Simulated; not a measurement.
# As₂O₃: ⁷⁵As nuclear quadrupole resonance

Cell: a structure deposited in the COD, taken as it stands.

Space group Fd-3m:1 (No. 227); a = 11.0771 Å.

| site | Wyckoff | site symmetry | x | y | z |
| --- | --- | --- | --- | --- | --- |
| As | 32e | .3m | 0.3965 | 0.3965 | 0.8965 |
| O | 48f | 2.mm | 0.5760 | 0.7500 | 0.2500 |

One atom of each set is listed; the run and its k-mesh use a cell of 20 atoms with edges of 7.83, 7.83, 7.83 Å.

All values are calculated (DFT, PBE, plane waves and PAW, scalar-relativistic, 420 eV cutoff, Γ-centred 3×3×3 k-points, Fermi–Dirac smearing 0.02 eV), not measured.

⁷⁵As: I = 3/2, Q = 311.0 mb (year-2017 value). Static lattice, zero field.

Question: At which frequencies do the ⁷⁵As NQR lines lie?

Answer: For I = 3/2 there is one line, ν = (|C_Q|/2)(1 + η²/3)^½.

| site | atoms | V_zz (10²¹ V/m²) | C_Q (MHz) | η | line frequencies (MHz) |
| --- | --- | --- | --- | --- | --- |
| As | 8 | -27.4 | -206 | 0.00 | 103.0 |

An axis of threefold or higher order runs through As, so V_zz lies along it and η is zero.

The calculated pressure of 5 GPa (PBE) comes largely from the unrelaxed atoms: it is 1.5 GPa once they are relaxed in the same cell. The largest force is 0.7 eV/Å, so the atoms aren't at the calculated equilibrium and relaxing them would move these values.

Of two timed runs behind this (inputs of 20 atoms), the shorter took 14 s of wall time and the longer 36 s, on one thread of Intel Xeon 6975P-C (Granite Rapids). Launch command: `dft run input.yaml --threads 1 --pin off --max-ram 2560MiB --backend cpu --events-out ev --progress --plain --runs-dir out`. The hosts were shared, so the times are rough. The program was a development build.
